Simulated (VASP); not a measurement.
# CdH2O2 (P-3m1) in VASP: a series of runs, part 2 of 2

VASP 6.6.1. Earlier steps stand in the parts before.

## Step 3: Single point, PBE+D3(BJ) (strain +0.030 along x and y, +0.030 along z, atoms carried along)

Contents of INCAR:

```
SYSTEM = CdH2O2
  ALGO = Normal
  EDIFF = 1E-7
  ENCUT = 520
  GGA = PE
  ISIF = 2
  ISMEAR = 0
  IVDW = 12
  LASPH = .True.
  LCHARG = .True.
  LELF = .True.
  LREAL = .False.
  LVHAR = .True.
  LWAVE = .False.
  NBANDS = 21
  NELM = 100
  PREC = Accurate
  SIGMA = 0.05
```

Contents of KPOINTS:

```
k-points
0
Gamma
  9 9 6
  0 0 0
```

Contents of POSCAR:

```
CdH2O2
1.0
    3.6209917437      0.0000000000      0.0000000000
   -1.8104958718      3.1358708369      0.0000000000
    0.0000000000      0.0000000000      4.7822686687
Cd H O
1 2 2
Direct
    0.0000000000      0.0000000000      0.0000000000
    0.6666666667      0.3333333333      0.5509607200
    0.3333333333      0.6666666667      0.4490392800
    0.6666666667      0.3333333333      0.7593720000
    0.3333333333      0.6666666667      0.2406280000
```

Potentials or basis: VASP PAW PBE potentials, release 64 (Cd, H, O).

On the command line:

```bash
> cat potpaw_PBE.64/Cd/POTCAR potpaw_PBE.64/H/POTCAR potpaw_PBE.64/O/POTCAR > POTCAR
> mpirun -np 1 vasp_std > vasp.out
```

OUTCAR:

```text
SYSTEM = CdH2O2
   EDIFF = 1E-7
   ENCUT = 520
   GGA = PE
   ISIF = 2
   ISMEAR = 0
   IVDW = 12
   LASPH = .True.
   LREAL = .False.
   NELM = 100
   PREC = Accurate
 IVDW          = 12

 ion  position               nearest neighbor table
   1  0.000  0.000  0.000-   4 2.39   5 2.39   5 2.39   4 2.39   4 2.39   5 2.39
   2  0.667  0.333  0.551-   4 1.00
   3  0.333  0.667  0.449-   5 1.00
   4  0.667  0.333  0.759-   2 1.00   1 2.39   1 2.39   1 2.39
   5  0.333  0.667  0.241-   3 1.00   1 2.39   1 2.39   1 2.39

  LATTYP: Found a hexagonal cell.
 ALAT       =     3.6209917437
 C/A-ratio  =     1.3207068691

  Lattice vectors:

 A1 = (   3.6209917437,   0.0000000000,   0.0000000000)
 A2 = (  -1.8104958718,   3.1358708369,   0.0000000000)
 A3 = (   0.0000000000,   0.0000000000,   4.7822686687)

Analysis of symmetry for initial positions (statically):
=====================================================================
 Subroutine PRICEL returns:
 Original cell was already a primitive cell.

 Routine SETGRP: Setting up the symmetry group for a
[... 175 lines left out ...]

 E-fermi :  -0.3317     XC(G=0):  -9.5150

 val. band max:       -0.6317502406   @ k =   0.4444  -0.0000   0.0000
 cond. band min:       0.8721317658   @ k =   0.0000   0.0000   0.0000
 fundamental gap:      1.5038820064
 Fermi energy:        -0.3316686509

 k-point     1 :       0.0000    0.0000    0.0000
  band No.  band energies     occupation
      1     -18.6092      2.00000
      2     -17.7934      2.00000
      3      -7.7319      2.00000
      4      -6.8911      2.00000
      5      -6.8911      2.00000
      6      -6.3690      2.00000
[... 565 lines left out ...]
     20      12.9858      0.00000
     21      14.3768      0.00000

 [... further k-points ...]

------------------------ aborting loop because EDIFF is reached ----------------------------------------

 Edisp (eV)   -0.59653

 E8    (eV) :    -0.2022

  FORCE on cell =-STRESS in cart. coord.  units (eV):
  Direction    XX          YY          ZZ          XY          YZ          ZX
  --------------------------------------------------------------------------------------
  -------------------------------------------------------------------------------------
  Total      -1.72237    -1.72237    -3.34585    -0.00000     0.00000     0.00000
  in kB     -50.81789   -50.81789   -98.71835    -0.00000     0.00000     0.00000
  external pressure =      -66.78 kB  Pullay stress =        0.00 kB

 VOLUME and BASIS-vectors are now :
 -----------------------------------------------------------------------------
  energy-cutoff  :      520.00
  volume of cell :       54.30
      direct lattice vectors                 reciprocal lattice vectors
     3.620991744  0.000000000  0.000000000     0.276167434  0.159445343  0.000000000
    -1.810495872  3.135870837  0.000000000     0.000000000  0.318890685  0.000000000
     0.000000000  0.000000000  4.782268669     0.000000000  0.000000000  0.209105776

 POSITION                                       TOTAL-FORCE (eV/Angst)
 -----------------------------------------------------------------------------------
      0.00000      0.00000      0.00000         0.000000      0.000000      0.000000
      1.81050      1.04529      2.63484         0.000000      0.000000      0.905945
     -0.00000      2.09058      2.14743         0.000000      0.000000     -0.905945
      1.81050      1.04529      3.63152        -0.000000     -0.000000     -0.472475
     -0.00000      2.09058      1.15075        -0.000000      0.000000      0.472475
 -----------------------------------------------------------------------------------
    total drift:                                0.000000     -0.000000      0.000000

  FREE ENERGIE OF THE ION-ELECTRON SYSTEM (eV)
  ---------------------------------------------------
  free  energy   TOTEN  =       -23.1433368288 eV

  energy  without entropy=      -23.1433368288  energy(sigma->0) =      -23.14333683
```

OSZICAR:

```text
N       E                     dE             d eps       ncg     rms          rms(c)
DAV:   1     0.170586609829E+03    0.17059E+03   -0.14333E+04  2668   0.119E+03
DAV:   2    -0.162869842105E+02   -0.18687E+03   -0.17772E+03  2977   0.301E+02
DAV:   3    -0.260269806941E+02   -0.97400E+01   -0.96995E+01  3038   0.742E+01
DAV:   4    -0.260785596274E+02   -0.51579E-01   -0.51575E-01  2709   0.574E+00
DAV:   5    -0.260787796313E+02   -0.22000E-03   -0.22000E-03  2999   0.344E-01    0.122E+01
DAV:   6    -0.224996979985E+02    0.35791E+01   -0.10489E+01  3227   0.448E+01    0.788E+00
DAV:   7    -0.225782400103E+02   -0.78542E-01   -0.16527E+00  2664   0.103E+01    0.439E+00
DAV:   8    -0.225599721176E+02    0.18268E-01   -0.27139E-01  2799   0.385E+00    0.107E+00
DAV:   9    -0.225462307260E+02    0.13741E-01   -0.60970E-02  2864   0.191E+00    0.217E-01
DAV:  10    -0.225466409428E+02   -0.41022E-03   -0.93637E-03  2824   0.102E+00    0.146E-01
DAV:  11    -0.225467516879E+02   -0.11075E-03   -0.81204E-04  2709   0.350E-01    0.704E-02
DAV:  12    -0.225467907935E+02   -0.39106E-04   -0.33845E-04  2669   0.132E-01    0.280E-02
DAV:  13    -0.225468014220E+02   -0.10628E-04   -0.19015E-05  2754   0.347E-02    0.134E-02
DAV:  14    -0.225468024883E+02   -0.10663E-05   -0.73880E-06  2704   0.217E-02    0.271E-03
DAV:  15    -0.225468025408E+02   -0.52508E-07   -0.50991E-07  2891   0.558E-03
   1 F= -.23143337E+02 E0= -.23143337E+02  d E =-.792147E-19
```

stdout:

```text
POSCAR found type information on POSCAR CdH O
 POSCAR found :  3 types and       5 ions
 scaLAPACK will be used
 LDA part: xc-table for (Slater+PW92), standard interpolation
 POSCAR, INCAR and KPOINTS ok, starting setup
 FFT: planning ... GRIDC
 FFT: planning ... GRID_SOFT
 FFT: planning ... GRID
 WAVECAR not read
 entering main loop
```

Run time: 61 s. Hardware: 1 thread of Intel Xeon Platinum 8259CL at 2.50GHz (Skylake/Cascade Lake), shared host; peak memory 0.23 GiB.

Results:

| Quantity | Value |
| --- | --- |
| Free energy | -23.1433 eV |
| Pressure | -6.7 GPa |
| Largest force | 0.906 eV/Å |
| Band gap on the k mesh | 1.50 eV, indirect (least direct gap 1.82 eV) |
| Dispersion energy per atom | -0.119 eV |

Forces on the atoms (eV/Å):
```
Cd   0.000  0.000  0.000
H    0.000  0.000  0.906
H    0.000  0.000 -0.906
O    0.000  0.000 -0.472
O    0.000  0.000  0.472
```

Stress tensor (GPa, compression positive):
```
-5.08  0.00  0.00
 0.00 -5.08  0.00
 0.00  0.00 -9.87
```

Caveat: an odd mesh through Γ misses points on the zone boundary, where band edges often lie.

## Step 4: Single point, PBE+D3(BJ) (strain +0.000 along x and y, +0.015 along z, atoms carried along)

Contents of INCAR:

```
PREC = Accurate
ENCUT = 520
EDIFF = 1E-6
ISMEAR = 0
SIGMA = 0.05
LREAL = False
LASPH = True
NELM = 100
ALGO = Normal
ISIF = 2
LWAVE = False
LCHARG = True
GGA = PE
IVDW = 12
LELF = True
LVHAR = True
NBANDS = 21
```

Contents of KPOINTS:

```
regular mesh
0
Gamma
  9 9 6
```

Changes to POSCAR since step 3:

```diff
@@ -2,5 +2,5 @@
 1.0
-    3.6209917437      0.0000000000      0.0000000000
-   -1.8104958718      3.1358708369      0.0000000000
-    0.0000000000      0.0000000000      4.7822686687
+    3.5155259648      0.0000000000      0.0000000000
+   -1.7577629824      3.0445347931      0.0000000000
+    0.0000000000      0.0000000000      4.7126239794
 Cd H O
```

On the command line:

```bash
> cat potpaw_PBE.64/Cd/POTCAR potpaw_PBE.64/H/POTCAR potpaw_PBE.64/O/POTCAR > POTCAR
> mpirun -np 1 vasp_std > vasp.out
```

Wall time 61 s (1 thread of Intel Xeon Platinum 8259CL at 2.50GHz (Skylake/Cascade Lake), shared host); peak memory 0.22 GiB.

The run converged. Its results:

- Free energy: -23.2123 eV
- Pressure: -0.3 GPa
- Largest force: 0.308 eV/Å
- Band gap on the k mesh: 1.70 eV, indirect (least direct gap 2.01 eV)
- Dispersion energy per atom: -0.129 eV

Forces on the atoms (eV/Å):
```
Cd   0.000  0.000  0.000
H    0.000  0.000  0.308
H    0.000  0.000 -0.308
O    0.000  0.000 -0.299
O    0.000  0.000  0.299
```

Stress tensor (GPa, compression positive):
```
 1.08  0.00  0.00
 0.00  1.08  0.00
 0.00  0.00 -2.97
```

Levels at points of the mesh, in eV from the valence-band top:
```tsv
k point	band 10	band 11	band 12	band 13	band 14	band 15	band 16	band 17
(0.00, 0.00, 0.00)	-0.98	-0.98	-0.31	-0.31	1.70	6.31	9.85	13.03
(0.00, 0.00, 0.50)	-1.20	-1.20	-0.05	-0.05	4.27	4.47	10.84	11.06
```

Caveat: an odd mesh through Γ misses points on the zone boundary, where band edges often lie.

## Step 5: Summary

| cell | gap on the mesh (eV) | pressure (GPa) | largest force (eV/Å) |
| --- | --- | --- | --- |
| strain +0.015 along x and y, +0.000 along z, atoms carried along | 1.68 | -0.6 | 0.47 |
| strain +0.030 along x and y, +0.030 along z, atoms carried along | 1.50 | -6.7 | 0.91 |
| strain +0.000 along x and y, +0.015 along z, atoms carried along | 1.70 | -0.3 | 0.31 |

Alike in all rows: task single point; level PBE+D3(BJ); potentials or basis VASP PAW PBE potentials, release 64 (Cd, H, O); no spin polarisation; k mesh 9 × 9 × 6; cutoff (eV) 520; smearing gaussian 0.05 eV.

Caveats: an odd mesh through Γ misses points on the zone boundary, where band edges often lie.

Total energies depend on the potentials used, so only differences within one code and one set of settings carry meaning.
